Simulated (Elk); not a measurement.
Files that Elk wrote for TiFe, in atomic units. All numbers below come from DFT, PBE, all-electron APW+lo, Dirac cores, scalar-relativistic bands (Elk 11.2.3 with local patches).

```xyz
2
Lattice="2.9387 0.0000 0.0000 0.0000 2.9387 0.0000 0.0000 0.0000 2.9387" Properties=species:S:1:pos:R:3 pbc="T T T"
Ti    0.0000    0.0000    0.0000
Fe    1.4693    1.4693    1.4693
```

The cell is the one relaxed in the Materials Project (mp-305), not relaxed further here; entries there can be hypothetical.

The runs use a Γ-centred 10×10×10 k mesh, Fermi–Dirac smearing of 0.0272 eV, R·Kmax = 8 on the mean sphere radius, lmax = 10, no spin polarisation; no run of a second program bears this one out, and levels, gaps and moments can depend on Elk's basis and start.

Spin polarisation is left out, and whether a magnetic state lies lower isn't shown here.

EVALCORE.OUT

```
Species :    1 (Ti), atom :    1
 n =  1, l =  0, k =  1 :   -178.2865182    
 n =  2, l =  0, k =  1 :   -19.12594662    
 n =  2, l =  1, k =  1 :   -15.86067218    
 n =  2, l =  1, k =  2 :   -15.64859883    
Species :    2 (Fe), atom :    1
 n =  1, l =  0, k =  1 :   -256.5125831    
 n =  2, l =  0, k =  1 :   -29.47355060    
 n =  2, l =  1, k =  1 :   -25.32482811    
 n =  2, l =  1, k =  2 :   -24.86609404
```

LINENGY.OUT

```
Species : 1 (Ti), atom : 1
 APW functions :
  l = 0, energy derivative = 0 :   0.1500000000    
  l = 1, energy derivative = 0 :   0.1500000000    
  l = 2, energy derivative = 0 :   0.1500000000    
  l = 3, energy derivative = 0 :   0.1500000000    
  l = 4, energy derivative = 0 :   0.1500000000    
  l = 5, energy derivative = 0 :   0.1500000000    
  l = 6, energy derivative = 0 :   0.1500000000    
  l = 7, energy derivative = 0 :   0.1500000000    
  l = 8, energy derivative = 0 :   0.1500000000    
  l = 9, energy derivative = 0 :   0.1500000000    
  l = 10, energy derivative = 0 :   0.1500000000    
 local-orbital functions :
  l.o. = 1, l = 0, energy derivative = 0 :   0.1500000000    
  l.o. = 1, l = 0, energy derivative = 1 :   0.1500000000    
  l.o. = 2, l = 1, energy derivative = 0 :   0.1500000000    
  l.o. = 2, l = 1, energy derivative = 1 :   0.1500000000    
  l.o. = 3, l = 2, energy derivative = 0 :   0.1500000000    
  l.o. = 3, l = 2, energy derivative = 1 :   0.1500000000    
  l.o. = 4, l = 0, energy derivative = 0 :   0.1500000000    
  l.o. = 4, l = 0, energy derivative = 0 :   -1.693174259    
  l.o. = 5, l = 1, energy derivative = 0 :   0.1500000000    
  l.o. = 5, l = 1, energy derivative = 0 :  -0.8135484414    
  l.o. = 6, l = 2, energy derivative = 0 :   0.1500000000    
  l.o. = 6, l = 2, energy derivative = 1 :   0.1500000000    
  l.o. = 6, l = 2, energy derivative = 2 :   0.1500000000    
Species : 2 (Fe), atom : 1
 APW functions :
  l = 0, energy derivative = 0 :   0.1500000000    
  l = 1, energy derivative = 0 :   0.1500000000    
  l = 2, energy derivative = 0 :   0.1500000000    
  l = 3, energy derivative = 0 :   0.1500000000    
  l = 4, energy derivative = 0 :   0.1500000000    
  l = 5, energy derivative = 0 :   0.1500000000    
  l = 6, energy derivative = 0 :   0.1500000000    
  l = 7, energy derivative = 0 :   0.1500000000    
  l = 8, energy derivative = 0 :   0.1500000000    
  l = 9, energy derivative = 0 :   0.1500000000    
  l = 10, energy derivative = 0 :   0.1500000000    
 local-orbital functions :
  l.o. = 1, l = 0, energy derivative = 0 :   0.1500000000    
  l.o. = 1, l = 0, energy derivative = 1 :   0.1500000000    
  l.o. = 2, l = 1, energy derivative = 0 :   0.1500000000    
  l.o. = 2, l = 1, energy derivative = 1 :   0.1500000000    
  l.o. = 3, l = 2, energy derivative = 0 :   0.1500000000    
  l.o. = 3, l = 2, energy derivative = 1 :   0.1500000000    
  l.o. = 4, l = 0, energy derivative = 0 :   0.1500000000    
  l.o. = 4, l = 0, energy derivative = 0 :   -2.802268548    
  l.o. = 5, l = 1, energy derivative = 0 :   0.1500000000    
  l.o. = 5, l = 1, energy derivative = 0 :   -1.555180010    
  l.o. = 6, l = 2, energy derivative = 0 :   0.1500000000    
  l.o. = 6, l = 2, energy derivative = 0 :   0.3940685691    
  l.o. = 7, l = 2, energy derivative = 0 :   0.1500000000    
  l.o. = 7, l = 2, energy derivative = 1 :   0.1500000000    
  l.o. = 7, l = 2, energy derivative = 2 :   0.1500000000
```

Task: The reference level, the Fermi level, lies at 0.39244 Ha. How far below it, in eV, is the 1s level of the first atom?

Result: 4862.1 eV.

The Elk run behind this (2 atoms in its input) took 36 s on one thread (processor not recorded).
